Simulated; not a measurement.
SrTl: the effect of functional

Crystal: SrTl.

```
CELL_PARAMETERS angstrom
4.03200 0.00000 0.00000
0.00000 4.03200 0.00000
0.00000 0.00000 4.03200
ATOMIC_POSITIONS crystal
Tl 0.50000 0.50000 0.50000
Sr 0.00000 0.00000 0.00000
```

Alike in all runs:

- Program: an electronic-structure code
- Task: band structure
- Potentials or basis: built-in PAW
- k mesh: 7 × 7 × 7
- Occupations: fermi-dirac, width 0.05 eV
- Spin: no spin polarisation

One run gave: pressure 0.5 GPa. Which functional did it use?
A. r2SCAN
B. PBEsol
C. RPBE
D. revPBE
E. LDA

A.

```tsv
functional	cutoff	pressure (GPa)
LDA	420 eV (not typed: the program's choice for these potentials)	-2.1
PBEsol	420 eV (not typed: the program's choice for these potentials)	-0.5
RPBE	420 eV (not typed: the program's choice for these potentials)	3.0
revPBE	420 eV (not typed: the program's choice for these potentials)	2.6
BLYP	420 eV (not typed: the program's choice for these potentials)	3.1
r2SCAN	500 eV (not typed: the program's choice for these potentials)	0.5
```

Caveats: the PAW data sets come from PBE, with cores solved anew for the run's functional, which leaves a small shift of forces and pressure.

Runs at the PBE level aren't shown here.

Wall time of the runs with 2 atoms in the input: BLYP band structure, 2.9 s; PBEsol band structure, 3.2 s; LDA band structure, 3.5 s; revPBE band structure, 4.8 s; RPBE band structure, 5.3 s; r2SCAN band structure, 5.9 s. They ran on 2 threads of Intel Xeon at 2.7 GHz. Each time covers all that its run computed. The hosts were shared with other jobs. The program was a development build.
